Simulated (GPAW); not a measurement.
# WO3 (Pm-3m) in GPAW: G0W0 quasiparticle levels with PBE

Aim: the G0W0 quasiparticle levels of WO3 with PBE.

All numbers are computed with GPAW 26.7.0; they aren't measurements. Logs are shortened: lines on timing, memory, paths and dates and some standing lists are left out, and cuts for length are marked. The log counts tension as positive stress, the text compression.

### 1 The crystal as given

The structure is cubic, space group Pm-3m (No. 221). The conventional cell has a = 3.806 Å, b = 3.806 Å, c = 3.806 Å, α = 90.00°, β = 90.00°, γ = 90.00°. W (site symmetry m-3m) has 6 O at 1.90 Å as nearest neighbours. Around O (site symmetry 4/mmm) lie 2 W at 1.90 Å.

The cell comes from a database or a generator and needn't be the stable form of this composition.

### 2 G0W0 quasiparticle levels, PBE

run.py reads:

```python
import json
import numpy as np
from ase import Atoms
from ase.dft.bandgap import bandgap
from ase.io import write
from gpaw import GPAW, PW
from gpaw.response.g0w0 import G0W0

atoms = Atoms(['W', 'O', 'O', 'O'],
              cell=[[3.80620475, 0.0, 0.0],
                    [0.0, 3.80620475, 0.0],
                    [0.0, 0.0, 3.80620475]],
              scaled_positions=[[0.0, 0.0, 0.0],
                                [0.5, 0.0, 0.0],
                                [0.0, 0.5, 0.0],
                                [0.0, 0.0, 0.5]],
              pbc=True)

calc = GPAW(mode=PW(600),
            xc='PBE',
            kpts={'size': (2, 2, 2), 'gamma': True},
            occupations={'name': 'fermi-dirac', 'width': 0.001},
            nbands=30,
            convergence={'density': 1e-06},
            symmetry={'point_group': False},
            maxiter=150,
            txt='gpaw.txt')
atoms.calc = calc
energy = atoms.get_potential_energy()
calc.write('gs.gpw')
write('result.traj', atoms)
print(f'Energy: {energy:.6f} eV')
print('Fermi level:', round(calc.get_fermi_level(), 4), 'eV')
print(f'Gap: {bandgap(calc)[0]:.4f} eV, direct: {bandgap(calc, direct=True)[0]:.4f} eV')

calc.diagonalize_full_hamiltonian(nbands=168)
calc.write('full.gpw', mode='all')

ibz = calc.get_ibz_k_points()
gap, vbm, cbm = bandgap(calc, output=None)
gap, direct, _ = bandgap(calc, direct=True, output=None)
gamma = int(np.abs(ibz).sum(1).argmin())
kpts = sorted({gamma, vbm[1], cbm[1], direct[1]})
gw = G0W0(calc='full.gpw',
          filename='gw',
          ecut=120,
          ecut_extrapolation=True,
          relbands=(-2, 2),
          kpts=kpts,
          integrate_gamma='WS',
          ppa=True)
gw.calculate()
results = {mode: {key: np.asarray(r[key]).tolist() for key in ['f', 'eps', 'vxc', 'exx', 'sigma', 'Z', 'qp', 'sigma_eskn']}
           for mode, r in gw.all_results.items()}
json.dump({'kpts': ibz[kpts].tolist(), 'results': results}, open('gw.json', 'w'))
for mode, r in results.items():
    f, qp = np.array(r['f']), np.array(r['qp'])
    print(mode, 'quasiparticle energies (eV):')
    print(qp.round(3))
    print(mode, 'gap:', round(qp[f < 0.5].min() - qp[f > 0.5].max(), 4), 'eV')
```

Potentials or basis: GPAW PAW data sets (gpaw-data 1.2.1), pw.

Started as:

```bash
> OMP_NUM_THREADS=1 python run.py
```

gpaw.txt:

```text
__  _  _
 | _ |_)|_||  |
 |__||  | ||/\| - 26.7.0

Input parameters:
  mode=PW(ecut=600.0),
  convergence={'density': 1e-06},
  kpts=MonkhorstPack(size=(2, 2, 2), gamma=True),
  maxiter=150,
  nbands=30,
  occupations=Occupations(name='fermi-dirac', width=0.001),
  symmetry=Symmetry(point_group=False),
  xc=XC(name='PBE')

Diagonalizing LCAO Hamiltonian
Converting LCAO to pw mode
   .--------.
  /|        |
 * |        |
 | |        |
 | |        |
 O .--------.
 |O        /
 W---O----*

Atoms  # Å, Bohr magnetons
|   | symbol |        x |        y |        z |    initial magnetic moments |
|---|--------|----------|----------|----------|-----------------------------|
| 0 |      W | 0.000000 | 0.000000 | 0.000000 | ( 0.0000,  0.0000,  0.0000) |
| 1 |      O | 1.903102 | 0.000000 | 0.000000 | ( 0.0000,  0.0000,  0.0000) |
| 2 |      O | 0.000000 | 1.903102 | 0.000000 | ( 0.0000,  0.0000,  0.0000) |
| 3 |      O | 0.000000 | 0.000000 | 1.903102 | ( 0.0000,  0.0000,  0.0000) |

Unit cell  # Å
| periodic |        x |        y |        z |  lengths |    angles |
|----------|----------|----------|----------|----------|-----------|
|      yes | 3.806205 | 0.000000 | 0.000000 | 3.806205 | 90.000000 |
|      yes | 0.000000 | 3.806205 | 0.000000 | 3.806205 | 90.000000 |
|      yes | 0.000000 | 0.000000 | 3.806205 | 3.806205 | 90.000000 |

Number of symmetries: 1
Symmetry operations  # r_c * U_cc + t_c -> r_c
|   | kind |            matrix            |
|---|------|------------------------------|
| 0 |  E   |  1, 0, 0,  0, 1, 0,  0, 0, 1 |

BZ-sampling:
  Number of BZ points: 8
  Number of IBZ points: 8

  Monkhorst-Pack size: [2, 2, 2]
  Monkhorst-Pack shift: [0.25, 0.25, 0.25]

K-points  # in reciprocal-cell coordinates
|   |                                coordinates |     weight |
|---|--------------------------------------------|------------|
| 0 | (  0.00000000,   0.00000000,   0.00000000) | 0.12500000 |
| 1 | (  0.00000000,   0.00000000,   0.50000000) | 0.12500000 |
| 2 | (  0.00000000,   0.50000000,   0.00000000) | 0.12500000 |
| 3 | (  0.00000000,   0.50000000,   0.50000000) | 0.12500000 |
| 4 | (  0.50000000,   0.00000000,   0.00000000) | 0.12500000 |
| 5 | (  0.50000000,   0.00000000,   0.50000000) | 0.12500000 |
| 6 | (  0.50000000,   0.50000000,   0.00000000) | 0.12500000 |
| 7 | (  0.50000000,   0.50000000,   0.50000000) | 0.12500000 |

Plane wave coefficients: 1856
Cutoff: 600.0 eV

Spin-components: 1 (collinear spins)
Bands:           30
Projectors:      21
Spin-degeneracy: 2
Datatype:        complex128

Parallelization:
  kpt:    1
  domain: 1
  band:   1

Density:
  Valence electrons: 32.0
  Components: 1
  Grid points: [24 24 24]
  Charge: 0.0  # |e|

Potential:
  Grid points: [24 24 24]

species:
  W:
    name:    Tungsten
    Z:       74.0
    valence: 14
    core:    60
    charge:  0.0  # [|e|]
    compensation charges:
      type: gauss
      rc: 0.40  # [Å]
      lmax: 2
    cutoffs:
      filter: 2.36  # [Å]
      core: 3.02  # [Å]
    projectors
    | kind |    occ | energy [eV] | rcut [Å] |
    |------|--------|-------------|----------|
    |   5s |  2.000 |     -78.830 |    1.344 |
    |   6s |  2.000 |      -5.697 |    1.344 |
    |   5p |  6.000 |     -43.233 |    1.355 |
    |   6p |  0.000 |      -1.367 |    1.355 |
    |   5d |  4.000 |      -4.494 |    1.228 |
    |    d |        |      22.717 |    1.228 |

    Using partial waves for W as LCAO basis

  O:
    name:    Oxygen
    Z:       8.0
    valence: 6
    core:    2
    charge:  0.0  # [|e|]
    compensation charges:
      type: gauss
      rc: 0.21  # [Å]
      lmax: 2
    cutoffs:
      filter: 1.17  # [Å]
      core: 0.83  # [Å]
    projectors
    | kind |    occ | energy [eV] | rcut [Å] |
    |------|--------|-------------|----------|
    |   2s |  2.000 |     -23.961 |    0.688 |
    |   2p |  4.000 |      -9.029 |    0.598 |
    |    s |        |       3.251 |    0.688 |
    |    p |        |      18.182 |    0.598 |
    |    d |        |       0.000 |    0.619 |

    Using partial waves for O as LCAO basis

Reference energy: -444894.228558  # eV

eigensolver:
  PPCG
  Converge bands: occupied
  niter=2

density mixing:
  MSR1-Mixer
  Pratt-step length: 0.05
  Maximum mixing coefficient: 0.75
  Old densities: 10
  SVD Regularization: 0.005
  Good broyden scale: 1.0
  Trust region scale: 1.0
  Backstep threshold: 4.0
  History deletion threshold: 6.0
  Fourier metric: weight=20.0, sigma=0.015

occupation numbers:
  Fermi-Dirac:
    width: 0.0010  # eV

poisson solver:
  ecut: 4800.0  # eV

xc functional:
  name: PBE with 2 nearest neighbor stencil

convergence criteria:
- Maximum integral of absolute [dens]ity change: 1e-06 electrons / valence electron
- Maximum [total energy] change in last 3 cyles: 0.0005 eV / valence electron
- Maximum integral of absolute [eigenst]ate change: 4e-08 eV^2 / valence electron
maximum number of iterations: 150

SCF iterations
|iter     | |      energy | eigst |  dens |
|---------|-|-------------|-------|-------|
|iter:   1| |  -41.460066 | -0.07 |       |
|iter:   2| |  -39.221484 | -1.97 | -0.74 |
|iter:   3| |  -34.756052 | -0.94 | -0.80 |
|iter:   4| |  -34.452460 | -1.50 | -0.99 |
|iter:   5| |  -33.915444 | -2.42 | -1.24 |
|iter:   6| |  -33.869090 | -2.60 | -1.60 |
|iter:   7| |  -33.905033 | -2.55 | -1.08 |
|iter:   8| |  -33.864640 | -3.96 | -1.73 |
|iter:   9| |  -33.829007 | -3.67 | -1.87 |
|iter:  10| |  -33.824407 | -4.69 | -2.16 |
|iter:  11| |  -33.818227c| -4.44 | -2.25 |
|iter:  12| |  -33.816335c| -4.76 | -2.55 |
|iter:  13| |  -33.816108c| -5.72 | -3.04 |
|iter:  14| |  -33.816181c| -6.75 | -3.47 |
|iter:  15| |  -33.816064c| -6.52 | -3.34 |
|iter:  16| |  -33.816823c| -5.10 | -2.76 |
|iter:  17| |  -33.816159c| -5.25 | -2.79 |
|iter:  18| |  -33.816063c| -6.57 | -3.49 |
|iter:  19| |  -33.816084c| -8.13c| -2.75 |
|iter:  20| |  -33.816171c| -6.75 | -3.04 |
|iter:  21| |  -33.816094c| -6.84 | -3.39 |
|iter:  22| |  -33.816130c| -7.67c| -3.19 |
|iter:  23| |  -33.816127c| -8.14c| -4.45 |
|iter:  24| |  -33.816127c| -8.95c| -4.78 |
|iter:  25| |  -33.816127c| -8.80c| -4.75 |
|iter:  26| |  -33.816128c| -8.94c| -5.16 |
|iter:  27| |  -33.816128c| -9.53c| -4.99 |
|iter:  28| |  -33.816128c|-10.02c| -5.22 |
|iter:  29| |  -33.816128c|-10.88c| -6.14c|

Converged in 29 steps
Energy contributions relative to reference atoms: (reference = -444894.228558)

Energy contributions:
  Kinetic:          21.662240
  Coulomb:         -27.685447
  Zero:              0.740272
  External:          0.000000
  Xc:              -28.533156
  Entropy:          -0.000071
  Spinorbit:         0.000000
  ----------------------------
  Free energy:     -33.816163
  Extrapolated:    -33.816128

dipole moment: (-35.711397, -35.711397, -35.711397)  # |e|*Ang

Fermi level: 3.329
Eigenvalues  # (at kpt = [0.000, 0.000, 0.000])
| band index |      eig [eV] | occ [0-2] |
|------------|---------------|-----------|
|          0 |       -72.276 |     2.000 |
|        ... |               |           |
|          8 |         0.121 |     2.000 |
|          9 |         0.121 |     2.000 |
|         10 |         2.126 |     2.000 |
|         11 |         2.126 |     2.000 |
|         12 |         2.126 |     2.000 |
|         13 |         2.253 |     2.000 |
|         14 |         2.253 |     2.000 |
|         15 |         2.253 |     2.000 |
|         16 |         3.333 |     0.016 |
|         17 |         3.333 |     0.016 |
|         18 |         3.333 |     0.016 |
|         19 |         8.310 |     0.000 |
|         20 |         8.310 |     0.000 |
|         21 |        10.028 |     0.000 |
|         22 |        17.358 |     0.000 |
|         23 |        17.598 |     0.000 |
|        ... |               |           |
|         29 |        24.926 |     0.000 |

Gap: 0.010 eV
Transition (v -> c):
  (s=0, k=7, n=15, [0.50, 0.50, 0.50]) -> (s=0, k=0, n=16, [0.00, 0.00, 0.00])
Direct/indirect transitions are different
Direct gap: 1.081 eV
Transition at: (s=0, k=0, n=15, [0.00, 0.00, 0.00])
# Writing to gs.gpw (mode='')

Matrix size: 1856x1856
# Writing to full.gpw (mode='all')
```

Wall time 2.4 min (1 thread of AMD EPYC 7R43 (Zen 3), shared host); peak memory 0.49 GiB.

The run converged, but some of its settings lie outside the range that counts as converged, so its numbers aren't taken as properties of the crystal.

Results:

```
Free energy                              : -33.8162 eV
Band gap on the k mesh, mean-field level : 0.01 eV, indirect (least direct gap 1.08 eV)
Quasiparticle gap                        : 0.28 eV
Least direct quasiparticle gap           : 1.50 eV
```

Caveat: the k mesh is coarse (spacing up to 0.83 Å⁻¹), so the values aren't converged; the extrapolation in the response cutoff is poor; the quasiparticle gap is taken among the few k points that were corrected; the k mesh is too small for a converged quasiparticle gap; the long-wavelength limit can be off by several per cent where d states take part; spin-orbit coupling is left out, which moves the levels of the heavy elements.
